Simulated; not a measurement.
Crystal: Ti2Ag.

```
Ag Ti
1.0
    -1.47266    1.47266    5.91196
     1.47266   -1.47266    5.91196
     1.47266    1.47266   -5.91196
Ag Ti
1 2
Direct
  0.00000 0.00000 0.00000
  0.67151 0.67151 0.00000
  0.32849 0.32849 0.00000
```

The cell comes from a database or a generator and needn't be the stable form of this composition.

Base run:

* Program: an electronic-structure code
* Functional: r2SCAN
* Potentials or basis: all-electron LAPW, scalar-relativistic
* Cutoff: 218 eV (chosen from the basis error)
* Basis error allowed: 0.002 eV/atom
* k mesh: 13 × 13 × 13
* Occupations: fermi-dirac, width 0.05 eV
* Spin: no spin polarisation

Its results: pressure -0.1 GPa; largest force 0.024 eV/Å.

Problem. The run is repeated on the same cell with these changes: functional from r2SCAN to LDA. What comes out?

Solution. Pressure -7.7 GPa; largest force 0.033 eV/Å.

Time and hardware: of two timed runs behind this (inputs of 3 atoms), the shorter needed 30 s of wall time and the longer 31 s, on 2 threads of Arm Neoverse V2. The hosts were shared with other jobs. The program was a development build.
